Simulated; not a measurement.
## InRh: enthalpy against pressure

InRh, Pm-3m, a = 3.189 Å. The structure is a COD entry; whether it is the stable form wasn't checked. The program: PBEsol, PAW, 420 eV, Γ-centred 14×14×14 mesh on 2 atoms, Gaussian smearing 0.10 eV; no spin polarisation. Cell and atoms are relaxed at each pressure, and no other structure is tried, so the rows at high pressure may lie past a change of phase. y is the enthalpy over the state at zero pressure; there V0 = 16.218 Å³/atom. The pressures are the targets, met within 0.08 GPa.

| P (GPa) | y (eV/atom) |
| --- | --- |
| -3.0 | -0.3063 |
| 0.0 | 0.0000 |
| 3.0 | 0.3011 |
| 8.0 | 0.7926 |
| 15.0 | 1.4619 |
| 30.0 | ? |
| 60.0 | 5.4046 |

**Question.** Fit y = c1 P + c2 P² + c3 P³ to the other rows, say what c1 and c2 mean, and predict the missing value.

**Answer.** Least squares on the rows shown. y = 0.10118 P − 0.00026974 P² + 1.4113×10⁻⁶ P³. Since dH/dP = V, c1 is V0: 0.10118 eV/GPa × 160.2 = 16.209 Å³ against 16.218; c2 = −V0/(2B0) gives B0 = 188 GPa, where a Birch–Murnaghan fit to the volumes of the same runs (not shown) gives 175 GPa: a cubic over this range folds the higher terms into c2. At P = 30.0 the fit asked for gives 2.8307 eV/atom. The run gave 2.8362 eV/atom, so the fit is 0.0055 eV/atom too low, 0.096 % of the span of the series, against an rms of 0.0002 eV/atom on the fitted rows. With a term in P⁴ added, a fit to the same known rows predicts 2.8382 eV/atom, so most of the miss is curvature that the known rows already hold.

Cost: 7 of the runs behind this (inputs of 2 atoms) needed 6.2 to 19 s of wall time each (median 14 s), on one thread of Arm Neoverse V1 or Arm Neoverse V2. Of these: PBEsol cell relaxation, 19 s. Launch command: `dft run input.yaml --threads 1 --pin off --max-ram 2560MiB --backend cpu --events-out ev --progress --plain --runs-dir out`. The hosts were shared, and the program was a development build.
